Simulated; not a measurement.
Geometry optimisation: input, command and trajectory.

```yaml
crystal:
  lattice:
    - [3.6971072406, -2.1345258606, 0.0]
    - [-3.6971072406, -2.1345258606, 0.0]
    - [0.0, 0.0, -7.1348531428]
  atoms:
    - { symbol: Si, position: [0.0, 0.3333333333, 0.5] }
    - { symbol: C, position: [0.0, 0.3333333333, 0.0] }
    - { symbol: C, position: [0.3333333333, 0.0, 0.5] }
    - { symbol: C, position: [0.3333333333, 0.0, 0.0] }
    - { symbol: C, position: [0.6666666667, 0.6666666667, 0.5] }
    - { symbol: C, position: [0.6666666667, 0.6666666667, 0.0] }
    - { symbol: C, position: [0.3333333333, 0.3333333333, 0.5] }
    - { symbol: C, position: [0.3333333333, 0.3333333333, 0.0] }
    - { symbol: C, position: [0.6666666667, 0.0, 0.5] }
    - { symbol: C, position: [0.6666666667, 0.0, 0.0] }
    - { symbol: C, position: [1.0, 0.6666666667, 0.5] }
    - { symbol: C, position: [1.0, 0.6666666667, 0.0] }
basis:
  ecutwfc: 420
  xc_grid: 2
kpoints:
  mp_grid: { grid: [7, 7, 4], shift: [0.0, 0.0, 0.5] }
hamiltonian:
  xc: pbe
  dispersion: d3bj
scf:
  occupations: { method: gaussian, width: 0.1 }
output:
  forces: true
  stress: false
  eigenvalues: true
  write_density: true
  write_potential: true
  elf: true
  volumetric_format: npy
relax:
  adjacent_minimum: "off"
  f_tol: 0.025
  max_steps: 45
```

```bash
dft run input.yaml --threads 4 --pin off --max-ram 8192MiB --backend cpu --events-out ev --progress --plain --runs-dir out
```

The calculation used an electronic-structure code, DFT PBE+D3(BJ), scalar-relativistic, plane waves, PAW.

The cell holds a point defect: Si on a C site (c), neutral.

Of 5 frames 5 are shown, positions in Å and forces in eV/Å; the SCF threshold varies from step to step.

```xyz
12
Lattice="3.6971 -2.1345 0.0000 -3.6971 -2.1345 0.0000 0.0000 0.0000 -7.1349" Properties=species:S:1:pos:R:3:forces:R:3 pbc="T T T" step=1 free_energy_over_end_meV_per_atom=479.56
Si   -1.2324   -0.7115   -3.5674    0.0000    0.0000    0.0000
C    -1.2324   -0.7115    0.0000    0.0000    0.0000    0.0000
C     1.2324   -0.7115   -3.5674    0.0000    0.0000    0.0000
C     1.2324   -0.7115    0.0000    0.0000    0.0000    0.0000
C     0.0000   -2.8460   -3.5674    0.0000    0.0000    0.0000
C     0.0000   -2.8460    0.0000    0.0000    0.0000    0.0000
C     0.0000   -1.4230   -3.5674   18.7863  -10.8463    0.0000
C     0.0000   -1.4230    0.0000    0.0190   -0.0110    0.0000
C     2.4647   -1.4230   -3.5674    0.0000   21.6926    0.0000
C     2.4647   -1.4230    0.0000    0.0000    0.0219    0.0000
C     1.2324   -3.5575   -3.5674  -18.7863  -10.8463    0.0000
C     1.2324   -3.5575    0.0000   -0.0190   -0.0110    0.0000
12
Lattice="3.6971 -2.1345 0.0000 -3.6971 -2.1345 0.0000 0.0000 0.0000 -7.1349" Properties=species:S:1:pos:R:3:forces:R:3 pbc="T T T" step=2 free_energy_over_end_meV_per_atom=95.62
Si   -1.2324   -0.7115   -3.5674    0.0000    0.0000    0.0000
C    -1.2324   -0.7115    0.0000    0.0000    0.0000    0.0000
C     1.2324   -0.7115   -3.5674    0.0000    0.0000    0.0000
C     1.2324   -0.7115    0.0000    0.0000    0.0000    0.0000
C     0.0000   -2.8460   -3.5674    0.0000    0.0000    0.0000
C     0.0000   -2.8460    0.0000    0.0000    0.0000    0.0000
C     0.0904   -1.4752   -3.5674    7.3640   -4.2516    0.0000
C     0.0002   -1.4231    0.0000   -0.0028    0.0016    0.0000
C     2.4647   -1.3187   -3.5674    0.0000    8.5032    0.0000
C     2.4647   -1.4228    0.0000    0.0000   -0.0032    0.0000
C     1.1420   -3.6097   -3.5674   -7.3640   -4.2516    0.0000
C     1.2322   -3.5576    0.0000    0.0028    0.0016    0.0000
12
Lattice="3.6971 -2.1345 0.0000 -3.6971 -2.1345 0.0000 0.0000 0.0000 -7.1349" Properties=species:S:1:pos:R:3:forces:R:3 pbc="T T T" step=3 free_energy_over_end_meV_per_atom=0.33
Si   -1.2324   -0.7115   -3.5674    0.0000    0.0000    0.0000
C    -1.2324   -0.7115    0.0000    0.0000    0.0000    0.0000
C     1.2324   -0.7115   -3.5674    0.0000    0.0000    0.0000
C     1.2324   -0.7115    0.0000    0.0000    0.0000    0.0000
C     0.0000   -2.8460   -3.5674    0.0000    0.0000    0.0000
C     0.0000   -2.8460    0.0000    0.0000    0.0000    0.0000
C     0.1682   -1.5201   -3.5674    0.3824   -0.2208    0.0000
C     0.0004   -1.4233    0.0000   -0.0261    0.0151    0.0000
C     2.4647   -1.2288   -3.5674    0.0000    0.4415    0.0000
C     2.4647   -1.4226    0.0000    0.0000   -0.0302    0.0000
C     1.0642   -3.6546   -3.5674   -0.3824   -0.2208    0.0000
C     1.2320   -3.5578    0.0000    0.0261    0.0151    0.0000
12
Lattice="3.6971 -2.1345 0.0000 -3.6971 -2.1345 0.0000 0.0000 0.0000 -7.1349" Properties=species:S:1:pos:R:3:forces:R:3 pbc="T T T" step=4 free_energy_over_end_meV_per_atom=0.02
Si   -1.2324   -0.7115   -3.5674    0.0000    0.0000    0.0000
C    -1.2324   -0.7115    0.0000    0.0000    0.0000    0.0000
C     1.2324   -0.7115   -3.5674    0.0000    0.0000    0.0000
C     1.2324   -0.7115    0.0000    0.0000    0.0000    0.0000
C     0.0000   -2.8460   -3.5674    0.0000    0.0000    0.0000
C     0.0000   -2.8460    0.0000    0.0000    0.0000    0.0000
C     0.1737   -1.5233   -3.5674   -0.0249    0.0144    0.0000
C    -0.0011   -1.4224    0.0000    0.0741   -0.0428    0.0000
C     2.4647   -1.2224   -3.5674    0.0000   -0.0288    0.0000
C     2.4647   -1.4243    0.0000    0.0000    0.0856    0.0000
C     1.0587   -3.6578   -3.5674    0.0249    0.0144    0.0000
C     1.2335   -3.5569    0.0000   -0.0741   -0.0428    0.0000
12
Lattice="3.6971 -2.1345 0.0000 -3.6971 -2.1345 0.0000 0.0000 0.0000 -7.1349" Properties=species:S:1:pos:R:3:forces:R:3 pbc="T T T" step=5 free_energy_over_end_meV_per_atom=0.00
Si   -1.2324   -0.7115   -3.5674    0.0000    0.0000    0.0000
C    -1.2324   -0.7115    0.0000    0.0000    0.0000    0.0000
C     1.2324   -0.7115   -3.5674    0.0000    0.0000    0.0000
C     1.2324   -0.7115    0.0000    0.0000    0.0000    0.0000
C     0.0000   -2.8460   -3.5674    0.0000    0.0000    0.0000
C     0.0000   -2.8460    0.0000    0.0000    0.0000    0.0000
C     0.1733   -1.5231   -3.5674    0.0018   -0.0010    0.0000
C    -0.0001   -1.4230    0.0000    0.0071   -0.0041    0.0000
C     2.4647   -1.2229   -3.5674    0.0000    0.0021    0.0000
C     2.4647   -1.4231    0.0000    0.0000    0.0082    0.0000
C     1.0590   -3.6576   -3.5674   -0.0018   -0.0010    0.0000
C     1.2325   -3.5575    0.0000   -0.0071   -0.0041    0.0000
```

The run took 7.1 s on 4 threads of AMD EPYC 7B13 (Zen 3), with other jobs on the host, peak memory 0.47 GiB.